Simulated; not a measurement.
# ZrGeS: computed properties

These are results of an electronic-structure code, DFT PBE, scalar-relativistic, plane waves, PAW, not measurements.

Plane waves to 420 eV, a k mesh through Γ of 10×10×6 on the computed 6-atom cell and Gaussian smearing (0.10 eV); no spin polarisation.

The structure is relaxed at this level of theory with its symmetry kept. Whether it is the stable form of this composition wasn't checked.

```
Zr Ge S
1.0
     3.64816    0.00000    0.00000
     0.00000    3.64816    0.00000
     0.00000    0.00000    8.09449
Zr Ge S
2 2 2
Cartesian
  0.0000 1.8241 2.2350
  1.8241 0.0000 5.8595
  0.0000 0.0000 0.0000
  1.8241 1.8241 0.0000
  0.0000 1.8241 5.0256
  1.8241 0.0000 3.0689
```

Q: Formation energy from the elements' standard states (uncorrected)?

A: -1.164 eV/atom.

Q: Density of states at the Fermi level?

A: 0.33 states/eV per cell.

Q: Löwdin character within 0.5 eV of the Fermi level?

A: Zr 4d 68 %, Ge 4p 13 %, S 3p 7 %.

Q: Bulk modulus?

A: 118 GPa.

Q: Its pressure derivative?

A: 4.5.

Q: Bader charges (e)?

A: Zr (2 in the cell) 1.71, Ge (2 in the cell) -0.54, S (2 in the cell) -1.17.

Time and hardware: 12 of the runs behind this (inputs of 2 to 32 atoms) needed 1.4 to 89 s of wall time each (median 34 s), on 1 to 10 threads of various Arm Neoverse and Intel Xeon processors (where recorded). Some hosts were shared with other jobs. The program was a development build.
